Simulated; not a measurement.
Input and command of a calculation (plane waves; scalar-relativistic PAW potentials unless the input names others):

```yaml
crystal:
  lattice:
    - [0.0, -2.0185031149, -2.0185031149]
    - [0.0, 2.0185031149, -2.0185031149]
    - [4.0370062299, 0.0, 0.0]
  atoms:
    - { symbol: W, position: [0.5026622773, 0.4928996647, 0.4994874261] }
    - { symbol: W, position: [-0.0026622773, 0.0071003353, 0.0005125739] }
basis:
  ecutwfc: 420
kpoints:
  mp_grid: { grid: [0, 12, 8] }
hamiltonian:
  xc: pbe
scf:
  occupations: { method: gaussian, width: 0.15 }
  max_iter: 75
output:
  forces: true
  eigenvalues: true
  stress: true
```

```bash
dft run input.yaml --threads 1 --pin off --max-ram 2560MiB --backend cpu --events-out ev --progress --plain --runs-dir out
```

Q: What is wrong with this input?

A: The program refuses it, because of a mesh with a zero (kpoints.mp_grid.grid: [12, 12, 8] → [0, 12, 8]). With the sound run's settings it is accepted.

Abridged log:
```
Error: invalid value for `kpoints.mp_grid.grid`: each dimension must be in 1..=255
```